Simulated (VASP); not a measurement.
Crystal: MnCuO2 (Crednerite).

```xyz
4
Lattice="2.7650 -1.4420 0.0000 2.7650 1.4420 0.0000 -1.4867 0.0000 5.7075" Properties=species:S:1:pos:R:3 pbc="T T T"
Cu    2.0216    0.0000    2.8538
Mn    0.0000    0.0000    0.0000
O     1.9554    0.0000    4.8914
O     2.0879    0.0000    0.8162
```

* Program: VASP 6.6.1
* Task: relaxation of cell and atoms
* Functional: PBE
* Potentials or basis: VASP PAW PBE potentials, release 64 (Cu_pv, Mn_pv, O)
* Cutoff: 600 eV
* k mesh: 7 × 7 × 4
* Occupations: fermi-dirac, width 0.05 eV
* Spin: collinear spin, ferromagnetic start
* Starting moments: [0.6, 4.0, 0.0, 0.0] μB

At the start: pressure 21.5 GPa; volume 11.38 Å³/atom.

**Question.** Where does the relaxation end?

**Answer.** Over 30 steps the energy falls by 377.0 meV/atom and the volume is 11.87 Å³/atom (+4.3 %); space group C2/m (No. 12, to 0.05 Å); moment 4.00 μB per cell.

Step by step:
| step | energy change (eV) | largest force (eV/Å) | pressure (GPa) | volume (Å³) |
| --- | --- | --- | --- | --- |
| 1 | 0.0000 | 6.3912 | 21.51 | 45.51 |
| 2 | -0.7177 | 1.3315 | -15.78 | 56.12 |
| 3 | -1.3252 | 0.8030 | -9.01 | 50.79 |
| 4 | -1.3281 | 0.9235 | -8.52 | 50.58 |
| 5 | -1.3286 | 1.0377 | -7.96 | 50.40 |
| 6 | -1.4567 | 0.4038 | 2.46 | 47.00 |
| 7 | -1.4728 | 0.0703 | -0.65 | 47.77 |
| 8 | -1.4885 | 0.1478 | 0.14 | 47.40 |
| 9 | -1.4958 | 0.2645 | 1.29 | 46.91 |
| 10 | -1.5027 | 0.0355 | -0.25 | 47.33 |
| 11 | -1.5027 | 0.0323 | -0.20 | 47.32 |
| 12 | -1.5050 | 0.0697 | 0.25 | 47.30 |
| 13 | -1.5051 | 0.0938 | 0.56 | 47.29 |
| 14 | -1.5061 | 0.0603 | -0.22 | 47.59 |
| 15 | -1.5061 | 0.0546 | -0.15 | 47.54 |
| 16 | -1.5065 | 0.0565 | -0.03 | 47.51 |
| 17 | -1.5070 | 0.0898 | 0.39 | 47.44 |
| 18 | -1.5072 | 0.0814 | 0.29 | 47.46 |
| 19 | -1.5076 | 0.0563 | 0.23 | 47.50 |
| 20 | -1.5078 | 0.0093 | -0.17 | 47.59 |
| 21 | -1.5078 | 0.0142 | -0.13 | 47.58 |
| 22 | -1.5079 | 0.0072 | -0.06 | 47.56 |
| 23 | -1.5080 | 0.0175 | -0.01 | 47.51 |
| 24 | -1.5080 | 0.0239 | 0.10 | 47.50 |
| 25 | -1.5080 | 0.0225 | 0.06 | 47.49 |
| 26 | -1.5081 | 0.0185 | -0.03 | 47.48 |
| 27 | -1.5080 | 0.0107 | -0.01 | 47.44 |
| 28 | -1.5081 | 0.0159 | 0.07 | 47.46 |
| 29 | -1.5081 | 0.0168 | 0.02 | 47.47 |
| 30 | -1.5081 | 0.0051 | -0.01 | 47.47 |

Final structure:
```cif
data_structure
_symmetry_space_group_name_H-M 'P 1'
_symmetry_Int_Tables_number 1
_cell_length_a 3.1911
_cell_length_b 3.1911
_cell_length_c 5.9054
_cell_angle_alpha 102.240
_cell_angle_beta 102.240
_cell_angle_gamma 54.376
_cell_volume 47.47
loop_
_atom_site_label
_atom_site_type_symbol
_atom_site_fract_x
_atom_site_fract_y
_atom_site_fract_z
_atom_site_occupancy
Cu1 Cu 0.50000 0.50000 0.50000 1
Mn1 Mn 0.00000 0.00000 0.00000 1
O1 O 0.59357 0.59357 0.82053 1
O2 O 0.40643 0.40643 0.17947 1
```

Caveat: only a ferromagnetic start was run, and an antiferromagnetic order may lie lower in energy.

Cost: the PBE cell relaxation behind this (4 atoms in its input) took 40 min of wall time on one MPI rank of Intel Xeon Platinum 8488C (Sapphire Rapids). Launch command: `mpirun -np 1 vasp_std > vasp.out`. The host was shared with other jobs.
